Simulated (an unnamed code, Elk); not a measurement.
Given: the input of a run of the unnamed code on Sb. This isn't the form of Sb at room conditions, which is rhombohedral.

The input input.yaml:

```yaml
crystal:
  lattice:
    - [4.5277, 0.0, 0.0]
    - [0.0, 4.4211, 0.0]
    - [-1.320519, 0.0, 6.364348]
  atoms:
    - { symbol: Sb, position: [0.33993, 0.25, 0.68367] }
    - { symbol: Sb, position: [0.936638, 0.75, 0.762758] }
    - { symbol: Sb, position: [0.063362, 0.25, 0.237242] }
    - { symbol: Sb, position: [0.66007, 0.75, 0.31633] }
kpoints:
  mp_grid: { grid: [6, 6, 4] }
scf:
  occupations: { method: fermi_dirac, width: 0.05 }
hamiltonian:
  xc: pbesol
  pseudopotentials: { kind: all_electron, lapw: { basis_error: 0.001 } }
output:
  forces: true
  stress: true
  eigenvalues: true
  populations: true
```

Potentials or basis: all-electron LAPW, scalar-relativistic.

The run is started by

```sh
$ dft run input.yaml --threads 2 --pin off --max-ram 8192MiB --backend cpu --events-out ev --progress --plain --runs-dir out
```

Problem. Translate it to Elk 11.2.3 (patched build). Potentials or basis there: all-electron APW+lo, large basis.

Solution. As run (cutoffs and basis follow the program's own potentials, and thresholds, step limits or extra output files can differ):

Contents of elk.in:

```
tasks
  0
  33
  43
  53

xctype
  22

rgkmax
  10.0

gmaxvr
  20.0

lmaxapw
  10

lmaxo
  10

nrmtscf
  1.5

nxlo
  2

lorbcnd
  .true.

nempty
  8

epspot
  1e-06

epsengy
  1e-05

maxscl
  120

stype
  3

swidth
  0.001837466

tforce
  .true.

plot3d
  0 0 0
  1 0 0
  0 1 0
  0 0 1
  23 23 33

tshift
  .false.

sppath
  './'

avec
  8.55611297447 0.00000000000 0.00000000000
  0.00000000000 8.35466816958 0.00000000000
  -2.49541925236 0.00000000000 12.02687468181

atoms
  1
  'Sb.in'
  4
  0.3399300000 0.2500000000 0.6836700000   0.000 0.000 0.000
  0.9366380000 0.7500000000 0.7627580000   0.000 0.000 0.000
  0.0633620000 0.2500000000 0.2372420000   0.000 0.000 0.000
  0.6600700000 0.7500000000 0.3163300000   0.000 0.000 0.000

ngridk
  6 6 4
```

The input Sb.in:

```
 'Sb'                                       : spsymb
 'antimony'                                 : spname
  -51.0000                                  : spzn
   221954.9021                              : spmass
  0.280056E-06    2.5800    44.3358    600    : rminsp, rmt, rmaxsp, nrmt
  17                                        : nstsp
   1   0   1   2.00000  T                   : nsp, lsp, ksp, occsp, spcore
   2   0   1   2.00000  T
   2   1   1   2.00000  T
   2   1   2   4.00000  T
   3   0   1   2.00000  T
   3   1   1   2.00000  T
   3   1   2   4.00000  T
   3   2   2   4.00000  T
   3   2   3   6.00000  T
   4   0   1   2.00000  T
   4   1   1   2.00000  T
   4   1   2   4.00000  T
   4   2   2   4.00000  F
   4   2   3   6.00000  F
   5   0   1   2.00000  F
   5   1   1   1.00000  F
   5   1   2   2.00000  F
   1                                        : apword
    0.1500   0  F                           : apwe0, apwdm, apwve
   0                                        : nlx
   5                                        : nlorb
   0   2                                    : lorbl, lorbord
    0.1500   0  F                           : lorbe0, lorbdm, lorbve
    0.1500   1  F
   1   2                                    : lorbl, lorbord
    0.1500   0  F                           : lorbe0, lorbdm, lorbve
    0.1500   1  F
   2   2                                    : lorbl, lorbord
    0.1500   0  F                           : lorbe0, lorbdm, lorbve
    0.1500   1  F
   2   2                                    : lorbl, lorbord
    0.1500   0  F                           : lorbe0, lorbdm, lorbve
   -1.2137   0  T
   0   2                                    : lorbl, lorbord
    0.1500   0  F                           : lorbe0, lorbdm, lorbve
   -0.4804   0  T
```

Potentials or basis: APW+lo converged.

Command:

```bash
$ OMP_NUM_THREADS=4 elk
```

Both were run:

|  | unnamed code | Elk |
| --- | --- | --- |
| Largest force | 0.145 eV/Å | 0.133 eV/Å |

Where the unnamed code's input types no cutoff or centring, it takes its own default and a Γ-centred mesh.

Wall times with 4 atoms in the input: PBEsol single point in the unnamed code, 29 s on 2 threads of Arm Neoverse V2. The hosts were shared with other jobs. The unnamed code was a development build.
